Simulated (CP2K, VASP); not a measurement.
Given: the input of a run of VASP 6.6.1 on Be3N2. The cell comes from a database or a generator and needn't be the stable form of this composition.

The input INCAR:

```
SYSTEM = Be3N2
PREC = Accurate
ENCUT = 500
EDIFF = 1E-6
ISMEAR = 0
SIGMA = 0.05
LREAL = .False.
LASPH = .True.
NELM = 60
ALGO = Normal
ISIF = 2
LWAVE = .False.
LCHARG = .True.
LELF = .True.
LVHAR = .True.
```

File KPOINTS:

```
Automatic mesh
0
Gamma
  11 11 6
  0 0 0
```

Contents of POSCAR:

```
Be3N2
1.0
    2.8177777140      0.0000000000      0.0000000000
   -1.4088888570      2.4402670826      0.0000000000
    0.0000000000      0.0000000000      4.6670220000
N Be
2 3
Direct
    0.6666666667      0.3333333333      0.2529420000
    0.3333333333      0.6666666667      0.7470580000
    0.3333333333      0.6666666667      0.3503670000
    0.6666666667      0.3333333333      0.6496330000
    0.0000000000      0.0000000000      0.0000000000
```

Potentials or basis: VASP PAW LDA potentials, release 64 (N, Be).

Run with:

```console
$ cat potpaw_LDA.64/N/POTCAR potpaw_LDA.64/Be/POTCAR > POTCAR
$ mpirun -np 1 vasp_std > vasp.out
```

**Question.** What does the same run look like in CP2K 2026.2? Potentials or basis there: GTH_POTENTIALS N GTH-PADE-q5, Be GTH-PADE-q4; TZVP-MOLOPT-PBE-GTH basis.

**Answer.** As run (cutoffs and basis follow the program's own potentials, and thresholds, step limits or extra output files can differ):

File be3n2_scf.inp:

```
&GLOBAL
  PROJECT be3n2_scf
  RUN_TYPE ENERGY_FORCE
  PRINT_LEVEL LOW
&END GLOBAL
&FORCE_EVAL
  METHOD QS
  STRESS_TENSOR ANALYTICAL
  &DFT
    BASIS_SET_FILE_NAME BASIS_MOLOPT_UZH
    POTENTIAL_FILE_NAME GTH_POTENTIALS
    &MGRID
      CUTOFF 850
      REL_CUTOFF 60
      NGRIDS 4
    &END MGRID
    &QS
      METHOD GPW
      EPS_DEFAULT 1.0E-10
    &END QS
    &KPOINTS
      SCHEME MONKHORST-PACK 11 11 6
      GAMMA_CENTERED T
      SYMMETRY T
      SYMMETRY_BACKEND SPGLIB
    &END KPOINTS
    &SCF
      SCF_GUESS ATOMIC
      EPS_SCF 1.0E-6
      MAX_SCF 100
      ADDED_MOS 16
      CHOLESKY OFF
      EPS_EIGVAL 1.0E-7
      &DIAGONALIZATION ON
        ALGORITHM STANDARD
      &END DIAGONALIZATION
      &MIXING ON
        METHOD BROYDEN_MIXING
        ALPHA 0.4
        BETA 1.5
        NBUFFER 8
      &END MIXING
      &SMEAR ON
        METHOD GAUSSIAN
        SIGMA [eV] 0.05
      &END SMEAR
    &END SCF
    &XC
      &XC_FUNCTIONAL
        &LDA_X
        &END LDA_X
        &LDA_C_PW
        &END LDA_C_PW
      &END XC_FUNCTIONAL
    &END XC
    &PRINT
      &KPOINTS ON
      &END KPOINTS
      &MULLIKEN ON
      &END MULLIKEN
      &MO ON
        ENERGIES T
        OCCUPATION_NUMBERS T
        &EACH
          QS_SCF 0
        &END EACH
        ADD_LAST NUMERIC
      &END MO
    &END PRINT
  &END DFT
  &SUBSYS
    &CELL
      A 2.8177777140 0.0000000000 0.0000000000
      B -1.4088888570 2.4402670826 0.0000000000
      C 0.0000000000 0.0000000000 4.6670220000
      PERIODIC XYZ
    &END CELL
    &COORD
      SCALED
      N   0.6666666667 0.3333333333 0.2529420000
      N   0.3333333333 0.6666666667 0.7470580000
      Be  0.3333333333 0.6666666667 0.3503670000
      Be  0.6666666667 0.3333333333 0.6496330000
      Be  0.0000000000 0.0000000000 0.0000000000
    &END COORD
    &KIND N
      BASIS_SET TZVP-MOLOPT-PBE-GTH-q5
      POTENTIAL GTH-PADE-q5
    &END KIND
    &KIND Be
      BASIS_SET TZVP-MOLOPT-PBE-GTH-q4
      POTENTIAL GTH-PADE-q4
    &END KIND
    &PRINT
      &ATOMIC_COORDINATES ON
      &END ATOMIC_COORDINATES
      &CELL ON
      &END CELL
    &END PRINT
  &END SUBSYS
  &PRINT
    &FORCES ON
    &END FORCES
    &STRESS_TENSOR ON
    &END STRESS_TENSOR
  &END PRINT
&END FORCE_EVAL
```

Potentials or basis: GTH_POTENTIALS N GTH-PADE-q5, Be GTH-PADE-q4; TZVP-MOLOPT-PBE-GTH basis.

Launch:

```console
$ OMP_NUM_THREADS=1 cp2k.psmp -i be3n2_scf.inp -o be3n2_scf.out
```

Both were run:

|  | VASP | CP2K |
| --- | --- | --- |
| Pressure | -9.6 GPa | -6.3 GPa |

The potentials hold 16 and 22 valence electrons a cell.

The two programs' LDA may be different fits to the electron gas.

The two runs disagree by more than potentials and bases usually give (in gap, levels, pressure or energy); the cause wasn't traced.

Pressure is positive in compression.

Wall times: LDA single point in CP2K, 54 s on one thread of Arm Neoverse V2. The times give a sense of scale, and aren't a controlled comparison. The hosts were shared with other jobs.
